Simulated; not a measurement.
## ScF3 under changes of volume

One of the cells (16.150 Å³/atom); the others are scaled copies at fixed shape and fractional positions:

```
Sc F
1.0
     4.01245    0.00000    0.00000
     0.00000    4.01245    0.00000
     0.00000    0.00000    4.01245
Sc F
1 3
Direct
  0.00000 0.00000 0.00000
  0.00000 0.00000 0.50000
  0.00000 0.50000 0.00000
  0.50000 0.00000 0.00000
```

```yaml
Program: an electronic-structure code
Functional: PBE
Potentials_or_basis: all-electron LAPW, scalar-relativistic
Cutoff: 384 eV (chosen from the basis error)
Basis_error_allowed: 0.001 eV/atom
k_mesh: 7 × 7 × 7
Occupations: fermi-dirac, width 0.05 eV
Spin: no spin polarisation
```

| volume (Å³/atom) | energy over the lowest point (meV/atom) | pressure (GPa) | gap on the mesh (eV) |
| --- | --- | --- | --- |
| 15.181 | 50.41 | 11.1 | 6.70 |
| 15.504 | 30.84 | 8.4 | 6.59 |
| 15.827 | 16.52 | 5.9 | 6.48 |
| 16.150 | 6.91 | 3.7 | 6.37 |
| 16.473 | ? | ? | ? |
| 16.796 | 0.00 | -0.1 | 6.16 |
| 17.119 | 1.92 | -1.7 | 6.06 |

Q: What does the run at 16.473 Å³/atom give?

A: Energy over the lowest point 1.54 meV/atom; pressure 1.7 GPa; gap on the mesh 6.27 eV.

Worked out: A Birch-Murnaghan fit of order 3 (a polynomial in V^(-2/3)) to the other rows has its minimum at 16.77 Å³/atom with B0 = V·E''(V) = 89 GPa and B' = 4.4. It gives 1.54 meV/atom at 16.473 Å³/atom, against the run's 1.54, and -dE/dV = 1.7 GPa, against 1.7. A straight line through the other rows of the gap, of slope -5.34 eV per unit of ln V, gives 6.26 eV, against the run's 6.27.

Energies are extrapolated to zero smearing.

Caveats: an odd mesh through Γ misses points on the zone boundary, where band edges often lie.

Time and hardware: 6 timed runs behind this (PBE single point; inputs of 4 atoms) took 7 to 7.1 s of wall time each (median 7.1 s), on 2 threads of Arm Neoverse V2. Launch command: `dft run input.yaml --threads 2 --pin off --max-ram 5120MiB --backend cpu --events-out ev --progress --plain --runs-dir out`. The hosts were shared, and the program was a development build.
